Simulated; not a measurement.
input.yaml

```yaml
crystal:
  lattice:
    - [1.8190503154, 1.0502291893, 4.6037080589]
    - [-1.8190503154, 1.0502291893, 4.6037080589]
    - [0.0, -2.1004583786, 4.6037080589]
  atoms:
    - { symbol: Na, position: [0.0, 0.0, 0.0] }
    - { symbol: H, position: [0.5, 0.5, 0.5] }
    - { symbol: F, position: [0.3845948663, 0.3845948663, 0.3845948663] }
    - { symbol: F, position: [0.6154051337, 0.6154051337, 0.6154051337] }
basis:
  ecutwfc: 420
kpoints:
  mp_grid: { grid: [9, 9, 9] }
hamiltonian:
  xc: pbe
scf:
  occupations: { method: gaussian, width: 0.02 }
output:
  forces: true
  stress: true
  eigenvalues: true
```

Command:
```bash
dft run input.yaml --threads 1 --pin off --max-ram 1331MiB --backend cpu --events-out ev --progress --plain --runs-dir out
```

These are results of DFT PBE, scalar-relativistic, plane waves, PAW, not measurements.

Abridged output (final results; tables in files aren't shown):

```
SCF 1 converged in 6 iterations: F = -3119.781385 eV  dr2 = 2.75e-9
SCF converged after 6 iterations
Free energy (F): -3119.781385 eV
Harris-Foulkes:  -3119.781385 eV  (|F-HF|=1.72e-8)
Internal energy: -3119.781385 eV  (E = F + TS)
E sigma→0 (E₀):  -3119.781385 eV
Fermi energy:    0.106782 eV
--- Per-component energies (eV) ---
  E_band       = -336.919404
  E_kinetic    = 541.789039
  E_local      = -2969.025642  (includes V_loc(G=0)·N_el)
  E_nonlocal   = 262.952744
  E_hartree    = 1131.404691
  E_xc         = -206.374666
  E_vxc        = -264.657598  (∫ρ·V_xc dr)
  E_paw        = -663.452718  (= ΣΔE_a)
  E_vpaw       = -170.790796  (= ΣTr[D̂ρ^β])
  E_aug_tail   = 0.003194  (compensation charges beyond the density's cutoff)
  E_ewald      = -1217.078026
  E_smearing   =  0.000000  (= −TS)
--- Forces (eV/Å), atoms counted from 1 ---
  atom   1  Na     0.00000000     0.00000000     0.00000000
  atom   2  H      0.00000000     0.00000000     0.00000000
  atom   3  F      0.00000000     0.00000000     4.34599976
  atom   4  F      0.00000000     0.00000000    -4.34599976
--- Stress (GPa, compression-positive) ---
        6.914994       0.000000       0.000000
        0.000000       6.914994       0.000000
        0.000000       0.000000     -24.475191
  P = ⅓ Tr σ = -3.5484 GPa (-35.484 kbar)
--- Band table (eV; the first three rows and the last of 85) ---
  k-point 0: bands = ["-48.1915", "-21.6152", "-21.0464", "-20.0797", "-20.0797", "-19.9739", "-5.0274", "-2.7672", "-2.7672", "-2.5075", "-1.9023", "-1.9023", "2.0218", "8.6950", "11.0405", "15.1123"]
  k-point 1: bands = ["-48.1911", "-21.6370", "-21.0429", "-20.0818", "-20.0380", "-19.9915", "-4.9953", "-2.9408", "-2.7809", "-2.3593", "-2.0135", "-1.9012", "2.2013", "8.6711", "11.1499", "14.3548"]
  k-point 2: bands = ["-48.1901", "-21.6822", "-21.0393", "-20.0872", "-20.0690", "-19.9034", "-4.9159", "-3.2109", "-2.8146", "-2.2423", "-2.1569", "-1.9001", "2.6264", "8.5204", "11.4478", "12.8908"]
  k-point 84: bands = ["-48.1911", "-21.5394", "-21.1430", "-20.0818", "-20.0368", "-20.0051", "-4.6819", "-3.1812", "-2.8470", "-2.8046", "-1.8686", "-1.8246", "3.2201", "8.5243", "8.7340", "14.6322"]
```

The run converged.

Cost: the PBE single point behind this (4 atoms in its input) took 8.3 s of wall time on one thread (processor not recorded). The program was a development build.
